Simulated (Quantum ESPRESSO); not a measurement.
Input of a Quantum ESPRESSO 7.5 run:

File pw.in:

```
&CONTROL
  calculation = 'scf'
  prefix = 'pwscf'
  outdir = './tmp'
  pseudo_dir = './pseudo'
  tprnfor = .true.
  disk_io = 'nowf'
/
&SYSTEM
  ibrav = 0
  nat = 2
  ntyp = 2
  ecutwfc = 70
  nbnd = 8
  input_dft = 'pbe0'
  occupations = 'fixed'
  nqx1 = 8
  nqx2 = 8
  nqx3 = 8
  ecutfock = 140
/
&ELECTRONS
  conv_thr = 1d-07
  electron_maxstep = 120
  mixing_beta = 0.5
  adaptive_thr = .true.
/
ATOMIC_SPECIES
P     30.9738 P_ONCV_PBE-1.2.upf
B     10.8100 B_ONCV_PBE-1.2.upf
CELL_PARAMETERS bohr
   0.0000000000    4.2877885768    4.2877885768
   4.2877885768    0.0000000000    4.2877885768
   4.2877885768    4.2877885768    0.0000000000
ATOMIC_POSITIONS bohr
P      6.4316828652    6.4316828652    6.4316828652
B      0.0000000000    0.0000000000    0.0000000000
K_POINTS automatic
8 8 8 0 0 0
```

Potentials or basis: SG15 PBE 1.2.

The run is started by

```console
$ OMP_NUM_THREADS=1 mpirun -n 2 pw.x -nk 2 -in pw.in > pw.out
```

(1) Estimate the band gap on the k mesh.

Answers

(1) 2.72 eV, indirect (least direct gap 5.02 eV).

Cost: the PBE0 single point behind this (2 atoms in its input) took 16 min (wall time) on 2 MPI ranks of Arm Neoverse V1. The host was shared with other jobs, which can slow a run.
